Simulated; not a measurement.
A plane-wave DFT run (scalar-relativistic PAW potentials unless the input names others): input and command.

```yaml
crystal:
  lattice:
    - [0.0, 2.0176052402, 2.6228868123]
    - [2.0176052402, 0.0, 2.6228868123]
    - [2.0176052402, 2.0176052402, 0.0]
  atoms:
    - { symbol: Li, position: [0.0, 0.0, 0.0] }
basis:
  ecutwfc: 420
kpoints:
  mp_grid: { grid: [20, 20, 20] }
hamiltonian:
  xc: pbe
  dispersion: d3bj
scf:
  occupations: { method: gaussian, width: 0.15 }
  max_iter: 60
output:
  forces: true
  eigenvalues: true
  stress: true
magnetization:
  spin_polarized: [1, 2]
```

```bash
dft run input.yaml --threads 1 --pin off --max-ram 1228MiB --backend cpu --events-out ev --progress --plain --runs-dir out
```

Task: What is wrong with this input?

Result: The program refuses it, because of a value of the wrong type (magnetization.spin_polarized: not typed → [1, 2]). Without that key it is accepted.

Abridged log:
```
Error: YAML parse error: error: line 23 column 19: expected string scalar
  --> <input>:23:19
   |
21 |   stress: true
22 | magnetization:
23 |   spin_polarized: [1, 2]
   |                   ^ expected string scalar
```